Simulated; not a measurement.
**InHg (R-3m): bands, slopes and optics on a fine k mesh**

Computed with PBEsol, PAW on the program's default frozen-core files (fitted under PBE), scalar-relativistic; not a measurement.

Cell and atoms were relaxed beforehand by PAW with this functional.

Command line:

```sh
dft run input.yaml --threads 1 --pin off --max-ram 3072MiB --backend cpu --events-out ev --progress --plain --runs-dir out
```

input.yaml:

```yaml
crystal:
  lattice:
    - [1.78464198577, 1.03036353089, 4.43476071411]
    - [-1.78464198577, 1.03036353089, 4.43476071411]
    - [0.0, -2.06072706178, 4.43476071411]
  atoms:
    - { symbol: In, position: [0.5, 0.5, 0.5] }
    - { symbol: Hg, position: [0.0, 0.0, 0.0] }
kpoints:
  mp_grid: { grid: [10, 10, 10] }
scf:
  occupations: { method: fermi_dirac, width: 0.1 }
hamiltonian:
  xc: pbesol
  pseudopotentials: { kind: paw }
output:
  forces: true
  stress: true
  eigenvalues: true
  eigenstates:
    nscf_kmesh: { grid: [20, 20, 20] }
    de_dk: true
    e_range: [-14, 14]
  optics:
    e_range: [0, 30]
    de: 0.2
    sigma: 0.25
    bands: { spectra_wanted_up_to: 30 }
    nscf_kmesh: { grid: [20, 20, 20] }
    drude_damping: 0.03
checkpoint:
  write: ck
  write_wavefunctions: false
```

The program printed:

```
Warning: RAYON_NUM_THREADS=1 ignored (pool sized by the plan → 1); use --threads N
Engine: dft, aarch64-unknown-linux-gnu
Pseudopotentials: kind: paw
Pseudopotential: In, paw, valence charge 13, recommended cutoff 420 eV (normal), In.paw
Pseudopotential: Hg, paw, valence charge 20, recommended cutoff 420 eV (normal), Hg.paw
Functional definition: PBEsol
  exchange = pbesol_x
  correlation = pbesol_c
Crystal: 2 atoms, lattice volume = 48.929 Å³
Basis set: ecut = 420 eV, 945 PW (Γ), exchange–correlation on 72×72×72 points (8 copies of the dense FFT grid, shifted against one another)
Bands: 21, of which v1, the nominal top of the filled ones, is band 17 counted from 1 (16 counted from 0)
Symmetry: 12 space group operations
Space group: R-3m (ITA 166), of the structure as read, at distance tolerance 3.7e-5 Å
k-points: 116 of 1000
Non-local potential: In, projectors of the file, l = 0: 2, l = 1: 2, l = 2: 2, l = 3: 2
Non-local potential: Hg, projectors of the file, l = 0: 3, l = 1: 2, l = 2: 2, l = 3: 1
PAW form: soft (Blöchl's): semilocal exchange-correlation on the pseudo side does not see the compensation charge
[... 27 lines left out ...]
E sigma→0 (E₀):  -19193.493022 eV
Entropy (-TS):   -0.022648 eV (-11.324 meV/atom)
Fermi energy:    12.610896 eV
--- Per-component energies (eV) ---
  E_band       = -431.917350
  E_kinetic    = 846.541375
  E_local      = -3785.310902  (includes V_loc(G=0)·N_el)
  E_nonlocal   = 442.741379
  E_hartree    = 1585.116794
  E_xc         = -433.607882
  E_vxc        = -362.963807  (∫ρ·V_xc dr)
  E_paw        = -13882.279887  (= ΣΔE_a)
  E_vpaw       = -743.159823  (= ΣTr[D̂ρ^β])
  E_aug_tail   = 0.000909  (compensation charges beyond the density's cutoff)
  E_ewald      = -3967.248037
  E_core_change = 0.564554  (= ΣΔE_core)
  E_smearing   = -0.022648  (= −TS)
  E_closure    = -0.000000  (closes the sum)
  Σ components = -19193.504346   (vs F -19193.504346, Δ=0.00e0)
--- Forces (eV/Å), atoms counted from 1 ---
  atom   1  In     0.00000000     0.00000000     0.00000000
  atom   2  Hg    -0.00000000     0.00000000     0.00000000
  max |Σ_I F_I| component: 5.75e-32 eV/Å
--- Stress (GPa, compression-positive) ---
       -0.010680       0.000000       0.000000
        0.000000      -0.010680       0.000000
        0.000000       0.000000      -0.026421
  P = ⅓ Tr σ = -0.0159 GPa (-0.159 kbar)
--- Fermi surface from the table of eigenstates, both spin states counted (twice the sheets' area in a run without spin) ---
  How far the three rows differ hints at the mesh's error and does not bound it.
  reading                E - E_F (eV)   area (Å⁻²)  resistivity times mean free path along x, y, z (Ω·m²), under one mean free path over the surface
  by tetrahedra                0.0463       34.930  9.0500e-16  9.0500e-16  8.2119e-16
  by the states' slopes        0.0262       36.149  8.7045e-16  8.7045e-16  8.0022e-16
  on every second point        0.0986       32.449  9.5615e-16  9.5615e-16  9.1532e-16
```

The calculation finished and met its thresholds.

Fermi surface:

Fermi surface of a crystal from Kohn-Sham levels and slopes on the fine mesh, each state quadratic over its cell; bands counted from the lowest that crosses; Cartesian axes as in the input.

* Fine mesh: 20, 20, 20
* Density of states at fermi level: 0.3926 states/eV/atom
* Sommerfeld coefficient: 0.9254 mJ/(mol-atom K²)
* Plasma energy (x, y, z): 9.168, 9.168, 9.368 eV
* Fermi speed weighted by states: 1.387 ×10⁶ m/s
* Fermi surface area mean of spins: 18.18 Å⁻²
* By tetrahedra resistivity times free path: 9.05, 9.05, 8.212 ×10⁻¹⁶ Ω·m²
* Conductivity over time (x, y, z): 17.18, 17.18, 17.94 ×10²⁰ Ω⁻¹m⁻¹s⁻¹

```
band  filled part  states (states/eV/cell)  speed (×10⁶ m/s)  area (Å⁻²)
   1         0.99                  0.05627             1.114       1.046
   2          0.4                   0.4434             1.434       10.61
   3          0.1                   0.2856             1.369        6.52
```

### Optical constants

Independent-particle optical response of a crystal from Kohn-Sham bands on the fine mesh with a Drude term, no local fields or excitons; normal incidence from vacuum, light polarised along x.

```
Fine mesh     : 20, 20, 20
Line width    : 0.25 eV
Drude damping : 0.03 eV
```

```csv
photon energy (eV),refractive index,extinction,reflectivity,loss function,absorption (×10⁵ cm⁻¹)
1.8,1.366,4.64,0.7985,0.0232,8.465
3.6,0.855,3.321,0.7637,0.041,12.12
5.4,0.373,1.974,0.7419,0.0905,10.8
7.2,0.493,1.065,0.4138,0.5533,7.773
9,0.641,0.72,0.2017,1.069,6.568
10.8,0.789,0.519,0.0906,1.03,5.684
12.6,0.922,0.369,0.0372,0.6997,4.718
14.4,1.115,0.328,0.0264,0.4011,4.787
16.2,1.099,0.467,0.0492,0.5048,7.665
18,0.958,0.48,0.0571,0.6972,8.754
19.8,0.995,0.255,0.0161,0.4562,5.124
21.6,1.082,0.267,0.0177,0.3745,5.84
23.4,1.142,0.355,0.031,0.3964,8.414
25.2,1.061,0.377,0.0332,0.4975,9.63
27,1.028,0.281,0.0191,0.4481,7.703
28.8,1.071,0.301,0.0218,0.421,8.78
```

**Rigid-band curves**

States and squared plasma energy if the Fermi level is shifted in rigid bands.

```json
{
  "Fine mesh": "20, 20, 20"
}
```

| level shift (eV) | density of states (states/eV/cell) | plasma squared x (eV²) | plasma squared z (eV²) |
| --- | --- | --- | --- |
| -1.5 | 0.667 | 53.56 | 88.85 |
| -1.4 | 0.67 | 54.53 | 89.54 |
| -1.3 | 0.6789 | 55.37 | 90.19 |
| -1.2 | 0.6764 | 56.18 | 89.57 |
| -1.1 | 0.6746 | 57.15 | 87.66 |
| -1 | 0.6715 | 58.36 | 84.97 |
| -0.9 | 0.6718 | 59.92 | 82.45 |
| -0.8 | 0.6857 | 61.88 | 81.65 |
| -0.7 | 0.7144 | 64.19 | 83.07 |
| -0.6 | 0.7603 | 66.86 | 85.43 |
| -0.5 | 0.8047 | 69.89 | 87.42 |
| -0.4 | 0.8283 | 73.04 | 88.67 |
| -0.3 | 0.8138 | 75.96 | 88.79 |
| -0.2 | 0.7931 | 78.67 | 87.56 |
| -0.1 | 0.7832 | 81.33 | 86.8 |
| 0 | 0.7849 | 84.05 | 87.76 |
| 0.1 | 0.7847 | 86.64 | 89.13 |
| 0.2 | 0.7865 | 88.91 | 91.62 |
| 0.3 | 0.8296 | 91.11 | 98.09 |
| 0.4 | 0.8476 | 93.33 | 106.4 |
| 0.5 | 0.8291 | 95.46 | 112.8 |
| 0.6 | 0.8248 | 97.24 | 117.7 |
| 0.7 | 0.8184 | 98.54 | 121.9 |
| 0.8 | 0.8075 | 99.46 | 124.3 |
| 0.9 | 0.7864 | 100.2 | 125.5 |
| 1 | 0.7704 | 100.9 | 126.5 |
| 1.1 | 0.7599 | 101.2 | 126.6 |
| 1.2 | 0.7477 | 101.3 | 124.7 |
| 1.3 | 0.7535 | 101.4 | 121.1 |
| 1.4 | 0.7888 | 102 | 117.5 |
| 1.5 | 0.7992 | 103 | 115 |

Keep in mind: frozen-core PAW files fitted under PBE, their cores solved anew for the functional of the run; no spin-orbit coupling on heavy atoms; filled d bands lie too high at this level, so their transitions start too early; these sums move with the mesh, by several per cent and more for small sheets.

It took 11 min on 1 thread of Arm Neoverse V1 (shared host), peak memory 2.4 GiB.
